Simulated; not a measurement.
Runs of the program on NbRu. It takes space group C2/m (No. 12, monoclinic). Conventional cell: a = 4.658 Å, b = 3.274 Å, c = 4.237 Å, α = 90.00°, β = 90.20°, γ = 90.00°. Ru (site symmetry 2/m) has 4 Nb at 2.68 Å and 4 Ru at 2.85 Å as nearest neighbours. Nb (site symmetry 2/m) has 4 Ru at 2.68 Å and 4 Nb at 2.85 Å as nearest neighbours. The cell comes from a database or a generator and needn't be the stable form of this composition.

```csv
task,level,potentials or basis,spin,k mesh,cutoff (eV),basis error allowed,mesh quality,pressure (GPa),V0 of scaled cells (Å³/atom),B0 (GPa)
single point,PBEsol,"all-electron LAPW, scalar-relativistic",off,10 × 10 × 6,263,0.001 eV/atom,not flagged,(a),-,-
band structure,r2SCAN,"all-electron LAPW, scalar-relativistic",off,10 × 10 × 6,263,0.001 eV/atom,not flagged,-6.0,-,-
band structure,LDA,"all-electron LAPW, scalar-relativistic",off,10 × 10 × 6,263,0.001 eV/atom,not flagged,-14.7,-,-
band structure,PBEsol,"all-electron LAPW, relativistic spinors","SOC, no magnetisation",8 × 8 × 4,263,0.001 eV/atom,coarse,(b),-,-
equation of state,PBEsol,"all-electron LAPW, scalar-relativistic",off,10 × 10 × 6,-,0.0005 eV/atom,not flagged,-,15.44,(c)
band structure,PBEsol,"all-electron LAPW, scalar-relativistic",off,8 × 8 × 4,263,0.001 eV/atom,coarse,-9.9,-,-
equation of state,r2SCAN,"all-electron LAPW, scalar-relativistic",off,10 × 10 × 6,-,0.001 eV/atom,not flagged,-,15.74,242
```

Alike in all rows: cell as given; smearing fermi-dirac 0.05 eV.

Problem. Fill in the values left out.

Solution. (a) -10.2; (b) -9.8; (c) 250.

Caveats: some runs use coarse meshes; the k mesh is thin for a metal, which can move the energy by tens of meV per atom (some runs); the cell was scaled at fixed shape and fractional positions, which overstates the stiffness of a crystal with free parameters, most of all of layers and chains (some runs).

Not every run made on this cell is shown here.

Wall times with 2 atoms in the input: PBEsol single point, 43 s; LDA band structure, 67 s; PBEsol band structure, 77 s; r2SCAN band structure, 80 s; PBEsol equation of state, 5.8 min; r2SCAN equation of state, 7.3 min; PBEsol band structure with spin-orbit coupling, 9.1 min. They ran on one thread of various AMD EPYC, Arm Neoverse and Intel Xeon processors. Launch command of the longest: `dft run input.yaml --threads 1 --pin off --max-ram 3072MiB --backend cpu --events-out ev --progress --plain --runs-dir out`. Each time covers all that its run computed. The hosts were shared, so the times are rough. The program was a development build.
